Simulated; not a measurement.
## CdAu: strain energy, fitted

CdAu, Pmma, a = 4.795 Å, b = 3.051 Å, c = 4.969 Å. The structure is a COD entry; whether it is the stable form wasn't checked. The program: PBEsol, PAW, 420 eV, Γ-centred 12×18×10 mesh on 4 atoms, Gaussian smearing 0.10 eV; no spin polarisation. Series: strain along c alone, the other axes held, atoms relaxed; x is the strain in per cent. y is the free energy over the unstrained cell, V0 = 18.172 Å³/atom.

```
x (%) y (meV/atom)
 -4.5             ?
 -3.0          8.81
 -1.5          2.11
  0.0          0.00
  1.5          1.47
  3.0          6.13
  4.5         13.73
```

Task: Fit y = c2 x² + c3 x³ to the other rows, turn c2 into a modulus, and predict the missing energy.

Result: Least squares on the rows shown. y = 0.84825 x² − 0.039719 x³. In eV per unit strain² c2 is 8.482; this is C33 with relaxed ions (E = ½ C33 V0 ε²): 2 × 8.482 × 160.2 / (18.172) = 150 GPa. The unstrained cell keeps some stress along the strain, worth a slope of -0.16 meV/atom per %, which the form leaves out. With a term in x⁴ added, the coefficient of x² becomes 0.7726, 9 % less, which shows how far this figure hangs on the form. At x = -4.5 the fit asked for gives 20.80 meV/atom. The run gave 20.83 meV/atom, so the fit is 0.03 meV/atom too low, within the rms miss on the fitted rows (0.25 meV/atom).

Spin–orbit coupling is left out, which can shift energies with elements as heavy as these.

Cost: 7 runs of about 23 core-minutes in all, on Arm Neoverse V1 (shared hosts).